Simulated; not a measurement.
# Structure relaxation of CsLiWO4

Computed with DFT PBE, scalar-relativistic, plane waves, PAW. Cutoff 420 eV, Γ-centred k mesh, Gaussian smearing, no spin polarisation in the final step.

The start is a database structure of CsLiWO4, space group I-4 (No. 82).

```yaml
crystal:
  lattice:
    - [-2.99853, 2.99853, 4.40844]
    - [2.99853, -2.99853, 4.40844]
    - [2.99853, 2.99853, -4.40844]
  atoms:
    - { symbol: Cs, position: [0.00000, 0.00000, 0.00000] }
    - { symbol: Li, position: [0.75000, 0.25000, 0.50000] }
    - { symbol: W, position: [0.50000, 0.50000, 0.00000] }
    - { symbol: O, position: [0.62700, 0.42142, 0.28425] }
    - { symbol: O, position: [0.13717, 0.34275, 0.71575] }
    - { symbol: O, position: [0.57858, 0.86282, 0.20558] }
    - { symbol: O, position: [0.65725, 0.37300, 0.79443] }
```

Steps on the 4×4×4 mesh (7 atoms). 5 of 7 steps are shown, and the free energy counts from the last. Trial steps that were taken back and renewals of the plane-wave basis can be among the rows.

```csv
step,ΔF (meV/atom),V (Å³/atom),P (GPa),largest force component (eV/Å)
1,11.4,22.65,-2.97,0.896
2,1.5,22.13,0.05,0.076
3,0.7,22.04,0.02,0.043
4,-1.1,21.69,-0.12,0.082
7,0.0,21.67,-0.11,0.001
```

A final relaxation ran on a 6×6×6 mesh. The relaxed crystal, I-4 (No. 82):

Space group I-4 (No. 82). a = 5.989 Å, b = 5.989 Å, c = 8.413 Å, α = 90.00°, β = 90.00°, γ = 90.00°
```tsv
atom	site	symmetry	x	y	z
Cs	2a	-4..	0.0000	0.0000	0.0000
Li	2c	-4..	0.0000	0.5000	0.2500
W	2b	-4..	0.0000	0.0000	0.5000
O	8g	1	0.0600	0.2369	0.3773
```

For CsLiWO4, the volume per atom is 21.55 Å³. The density is 4.27 g/cm³ and the energy over the elements is -2.295 eV/atom. The gap on the 6×6×6 mesh is 4.71 eV.

Formation energies are uncorrected and refer to the elements' standard structures at the same level (O₂ as a molecule).

The final run used a 6×6×6 mesh on its 7-atom cell and 0.02 eV smearing. Spin–orbit coupling is left out.

A structure relaxed within its symmetry needn't be a true minimum.

Cost: 3 runs of about 2.1 core-minutes in all, on Arm Neoverse V1 (shared hosts).